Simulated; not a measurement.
# YRu₂Si₂: strain energy, fitted

YRu₂Si₂, I4/mmm, a = 4.136 Å, c = 9.507 Å. The structure is a COD entry; whether it is the stable form wasn't checked. The program: PBEsol, PAW, 420 eV, Γ-centred 8×8×4 mesh on 10 atoms, Gaussian smearing 0.10 eV; no spin polarisation. Series: uniaxial strain along a, with b, c and atoms relaxed; x is the strain in per cent. y is the free energy over the unstrained cell, V0 = 16.263 Å³/atom.

```
x (%) y (meV/atom)
 -6.0         33.93
 -4.0         15.90
 -2.0          4.09
  0.0          0.00
  2.0          4.12
  4.0             ?
  6.0         37.68
```

Question: Fit y = c2 x² + c3 x³ to the other rows, turn c2 into a modulus, and predict the missing energy.

Answer: Least squares on the rows shown. y = 0.99783 x² + 0.0083499 x³. In eV per unit strain² c2 is 9.978; this is Young's modulus along the axis (E = ½ Y V0 ε²): 2 × 9.978 × 160.2 / (16.263) = 197 GPa. With a term in x⁴ added, the coefficient of x² becomes 1.049, 5 % more, which shows how far this figure hangs on the form. At x = 4.0 the fit asked for gives 16.50 meV/atom. The run gave 16.68 meV/atom, so the fit is 0.18 meV/atom too low, within the rms miss on the fitted rows (0.24 meV/atom).

Cost: 7 runs of about 51 core-minutes in all, on Arm Neoverse N1 (shared hosts).